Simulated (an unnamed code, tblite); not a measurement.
# CaClF with GFN1-xTB from a Python script

These are simulated results from tblite 0.8.0, not measurements. The cell began as a measured structure and was relaxed with r2SCAN in plane waves (unnamed code). All runs are without spin polarisation.

The symmetry is P4/nmm (No. 129, tetragonal); a = 3.867 Å, c = 6.873 Å in the conventional setting, 17.13 Å³ an atom. Around Ca lie 4 F at 2.35 Å and 5 Cl at 2.95–3.12 Å; around Cl lie 5 Ca at 2.95–3.12 Å and 4 F at 3.10 Å; around F lie 4 Ca at 2.35 Å and 4 Cl at 3.10 Å.

tblite solves periodic systems at the zone centre alone, so the script builds a cluster of 3×3×2 conventional cells (108 atoms), which folds in a coarse mesh of k points.

The script, run.py:

```python
import json
from ase import Atoms
from ase.build import make_supercell
from ase.units import Bohr, GPa, Hartree
from tblite.interface import Calculator

atoms = Atoms(['Ca', 'Ca', 'Cl', 'Cl', 'F', 'F'],
              cell=[[3.86712184, 0.0, 0.0], [0.0, 3.86712184, 0.0], [0.0, 0.0, 6.87268845]],
              scaled_positions=[[0.5, 0.0, 0.193208895], [0.0, 0.5, 0.806791105], [0.5, 0.0, 0.646563777], [0.0, 0.5, 0.353436223], [0.0, 0.0, 0.0], [0.5, 0.5, 0.0]],
              pbc=True)
cluster = make_supercell(atoms, [[3, 0, 0], [0, 3, 0], [0, 0, 2]])
calc = Calculator('GFN1-xTB', cluster.numbers, cluster.positions / Bohr, lattice=cluster.cell[:] / Bohr, periodic=cluster.pbc)
calc.set('temperature', 0.02 / Hartree)
calc.set('max-iter', 150)
res = calc.singlepoint()
levels = res.get('orbital-energies') * Hartree
nv = round(res.get('orbital-occupations').sum() / 2)
cells = len(cluster) // len(atoms)
out = {'energy_per_cell': res.get('energy') * Hartree / cells, 'homo': levels[nv - 1], 'lumo': levels[nv],
       'stress': (-res.get('virial') * Hartree / cluster.get_volume() / GPa).tolist(), 'charges': res.get('charges')[:len(atoms)].tolist(), 'electrons': 2 * nv / cells}
json.dump(out, open('results.json', 'w'))
for key, value in out.items():
    print(key, value)
```

Command: `python run.py`.

Output:

```
------------------------------------------------------------
  cycle        total energy    energy error   density error
------------------------------------------------------------
      1     -331.6312269824  -3.3112576E+02   8.1318537E-01
      2     -24.51379729448   3.0711743E+02   1.7815853E+00
      3     -357.3393080633  -3.3282551E+02   4.1833926E-01
      4     -350.2433626486   7.0959454E+00   3.2989174E-01
      5     -364.7686063790  -1.4525244E+01   6.5429534E-02
      6     -364.5116909388   2.5691544E-01   5.7427886E-02
      7     -364.8163389380  -3.0464800E-01   3.3641300E-02
      8     -364.8968705529  -8.0531615E-02   7.3270489E-03
      9     -364.8992514346  -2.3808817E-03   2.5648834E-03
     10     -364.8998902836  -6.3884901E-04   1.1678269E-03
     11     -364.8999880191  -9.7735535E-05   5.9082253E-04
     12     -364.8999945712  -6.5520712E-06   3.8294909E-04
     13     -364.9000055560  -1.0984761E-05   1.8564463E-05
     14     -364.9000055147   4.1247119E-08   2.4150648E-05
     15     -364.9000055560  -4.1296914E-08   1.0831344E-05
------------------------------------------------------------

energy_per_cell -551.6352728599151
homo -18.47269093561192
lumo -17.064661559301207
stress [[-8.12462521762142, -2.0311009834651857e-05, -2.937054275796361e-05], [-2.0311009834624274e-05, -8.124625217621476, 2.937054308317722e-05], [-2.9370542758020614e-05, 2.937054308333333e-05, -6.423008764611642]]
charges [0.22269998870867047, 0.22254773127361815, -0.04232658067583418, -0.04237213228856158, -0.18025874505402073, -0.18020678301620907]
electrons 32.0
```

The cycle table is in hartree for the whole cluster, and the lines after it are in eV (the energy for one cell). The printed stress is in GPa and positive in compression, and the pressure is its mean diagonal.

GFN1-xTB gives a gap of 1.41 eV. On the same cell, plane-wave PBE (unnamed code, 6×6×4 k points and the special points) gives a gap of 5.67 eV and r2SCAN a gap of 6.28 eV; on shared hosts these took about 7.9 and 20 core-seconds on the 6-atom cell. Semilocal gaps usually lie below measured ones. xTB was fitted to molecules, so gaps, charges and pressures of solids can be far off, and the gap also depends on the size of the cluster.

The same script was run on cells scaled at fixed shape and fractional coordinates:

```json
{"volume (Å³/atom)": "15.07", "energy (meV/atom)": "-69.2", "pressure (GPa, positive in compression)": "-2.57", "gap (eV)": "1.88"}
{"volume (Å³/atom)": "16.10", "energy (meV/atom)": "-42.5", "pressure (GPa, positive in compression)": "-5.58", "gap (eV)": "1.63"}
{"volume (Å³/atom)": "17.13", "energy (meV/atom)": "0.0", "pressure (GPa, positive in compression)": "-7.56", "gap (eV)": "1.41"}
{"volume (Å³/atom)": "18.16", "energy (meV/atom)": "52.9", "pressure (GPa, positive in compression)": "-8.87", "gap (eV)": "1.21"}
{"volume (Å³/atom)": "19.19", "energy (meV/atom)": "112.7", "pressure (GPa, positive in compression)": "-9.71", "gap (eV)": "1.04"}
```

The minimum lies beyond the smallest of these volumes.

xTB was fitted mostly to molecules, and a small cluster samples few k points, so gaps, pressures and kinks along a curve can be far from a solid's.
